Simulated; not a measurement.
MgTe (P6_3/mmc) from a database structure, relaxed with r2SCAN, was run in a PAW code under altered settings. All numbers are computed, without spin polarisation but where a row says otherwise.

```
Mg Te
1.0
     4.21028    0.00000    0.00000
    -2.10514    3.64621    0.00000
     0.00000    0.00000    6.86091
Mg Te
2 2
Direct
  0.00000 0.00000 0.50000
  0.00000 0.00000 0.00000
  0.33333 0.66667 0.25000
  0.66667 0.33333 0.75000
```

The base run's other keys:
```yaml
kpoints:
  mp_grid: { grid: [6, 6, 2] }
hamiltonian:
  xc: hse06
scf:
  occupations: { method: fixed }
  n_extra_bands: 5
```

It takes 12 iterations with 2021 plane waves at 420 eV and 14 k points, and leaves a mean stress of -0.45 GPa. The gap over this mesh is 1.501 eV. It ran on 4 threads of Arm Neoverse N1 (shared host).

Outcomes, with energy and stress as changes against the base:

| setting | outcome | ΔF (meV/atom) | Δ mean stress (GPa) | gap on the mesh (eV) | iterations | wall time |
| --- | --- | --- | --- | --- | --- | --- |
| PBE hybrid, exx coeff 0.3, omega 0.1 1/Å | converged | – | -0.3 | 1.988 | 14 | 36 s |
| PBE hybrid, exx coeff 1.0, unscreened | converged | – | -2.6 | 6.585 | 19 | 46 s |
| PBE hybrid, exx coeff 0.3, omega 0.3 1/Å | converged | – | -0.1 | 1.441 | 12 | 33 s |
| scf.exx.q_mesh: [3, 3, 3] | refused | – | – | – | – | 0.95 s |
| scf.convergence.dr2_threshold: 1e-12 | converged | 0.0 | 0.0 | 1.501 | 17 | 34 s |

A dash marks a value that wasn't obtained or can't be compared. Stress is positive in compression. The base took 33 s. The base's mesh is coarse for a hybrid, so its own values aren't converged.

- PBE hybrid, exx coeff 0.3, omega 0.1 1/Å. That is 30 % exact exchange, screened with ω = 0.1 1/Å, against HSE06's 25 % screened at 0.208 1/Å. The mean stress moves by -0.3 GPa and the gap on the mesh by +0.487 eV (to 1.988). Totals of different functionals aren't comparable. The program warns that on this mesh the truncation of the exchange isn't bounded, so part of the change can be an error of the mesh.
- PBE hybrid, exx coeff 1.0, unscreened. That is 100 % exact exchange, at all ranges, against HSE06's 25 % screened at 0.208 1/Å. The mean stress moves by -2.6 GPa and the gap on the mesh by +5.084 eV (to 6.585). Totals of different functionals aren't comparable.
- PBE hybrid, exx coeff 0.3, omega 0.3 1/Å. That is 30 % exact exchange, screened with ω = 0.3 1/Å, against HSE06's 25 % screened at 0.208 1/Å. The mean stress moves by -0.1 GPa and the gap on the mesh by -0.060 eV (to 1.441). Totals of different functionals aren't comparable.
- scf.exx.q_mesh: [3, 3, 3]. It is rejected at once. Error: invalid value for `scf.exx.q_mesh`: must divide elementwise kpoints.mp_grid.grid

Within 1 meV an atom, 0.1 GPa and 0.005 eV of the base stay: scf.convergence.dr2_threshold: 1e-12.

Spin-orbit coupling is left out, which matters wherever the heavy atoms make up the band edges.

The program warns that its thresholds are loose for a hybrid's stress.

The meshes of the hybrids are coarse, so their gaps aren't converged to the digits shown.
